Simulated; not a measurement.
## Could Ti₂O exist in this structure?

Plane-wave DFT with scalar-relativistic PAW potentials. The crystal relaxes under PBE to P-3m1 with a = 2.979 Å, c = 4.805 Å, 12.31 Å³/atom. No spin polarisation.

```
Ti O
1.0
     2.97900    0.00000    0.00000
    -1.48950    2.57989    0.00000
     0.00000    0.00000    4.80502
Ti O
2 1
Direct
  0.66667 0.33333 0.26616
  0.33333 0.66667 0.73384
  0.00000 0.00000 0.00000
```

Problem. Test it against the elements, against displacements at the zone centre and against strain.

Solution.
- Energy over the elements: -1.801 eV/atom (PBE, standard states in the same functional, gases uncorrected)
- Optical modes at Γ: all 6 real, 159 to 504 cm⁻¹ (PBEsol, no gap at this level, so no LO-TO term)
- Least eigenvalue of the elastic tensor: 70 GPa (PBEsol, smearing 0.15 eV on a cell relaxed with it; where the run has no gap this value hangs on mesh and smearing)

It passes all three tests. So it is a local minimum against everything tried and bound against the elements. Modes at other wave vectors, other structures and decomposition into other compounds weren't tested here. The modes and the tensor belong to cells relaxed at their own level (11.91 Å³/atom for the tensor), not to the cell shown; modes and shear constants soften as a cell grows, so the larger cell shown may fail a test that the smaller one passes.

Spin polarisation was left out, and a magnetic state may lie lower.

Cost: 7 timed runs behind this took 4.8 s to 14 min of wall time each (median 39 s), on 1 to 4 threads of AMD EPYC 7R43 (Zen 3) or Intel Xeon Platinum 8259CL (Skylake/Cascade Lake), where recorded. For example: PBE cell relaxation (3 atoms), 66 s on one thread; PBEsol phonon run, 5.6 min on one thread; PBEsol elastic-constant run (3 atoms), 14 min on one thread. This isn't a like-for-like benchmark. Some hosts were shared, and the program was a development build.
